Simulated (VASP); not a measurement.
InRh:

```
CELL_PARAMETERS angstrom
3.19600 0.00000 0.00000
0.00000 3.19600 0.00000
0.00000 0.00000 3.19600
ATOMIC_POSITIONS crystal
In 0.50000 0.50000 0.50000
Rh 0.00000 0.00000 0.00000
```

- Program: VASP 6.6.1
- Task: relaxation of cell and atoms
- Functional: LDA
- Potentials or basis: VASP PAW LDA potentials, release 64 (In_d, Rh_pv)
- Cutoff: 600 eV
- k mesh: 8 × 8 × 8
- Occupations: fermi-dirac, width 0.05 eV
- Spin: no spin polarisation

At the start: pressure -5.3 GPa; volume 16.32 Å³/atom.

Question: Where does the relaxation end?

Answer: Over 3 steps the energy falls by 8.2 meV/atom and the volume is 15.85 Å³/atom (-2.9 %); space group Pm-3m (No. 221, to 0.05 Å).

Step by step:
```
step  energy change (eV)  largest force (eV/Å)  pressure (GPa)  volume (Å³)
   1              0.0000                0.0000           -5.31        32.65
   2              0.0316                0.0000           10.60        30.16
   3             -0.0164                0.0000           -0.08        31.69
```

Final structure:
```
In Rh
1.0
     3.16463    0.00000    0.00000
     0.00000    3.16463    0.00000
     0.00000    0.00000    3.16463
In Rh
1 1
Direct
  0.50000 0.50000 0.50000
  0.00000 0.00000 0.00000
```

Cost: the LDA cell relaxation behind this (2 atoms in its input) took 52 s on one MPI rank of Intel Xeon Platinum 8559C (Emerald Rapids). Command: `mpirun -np 1 vasp_std > vasp.out`. The host was shared with other jobs, which can slow a run.
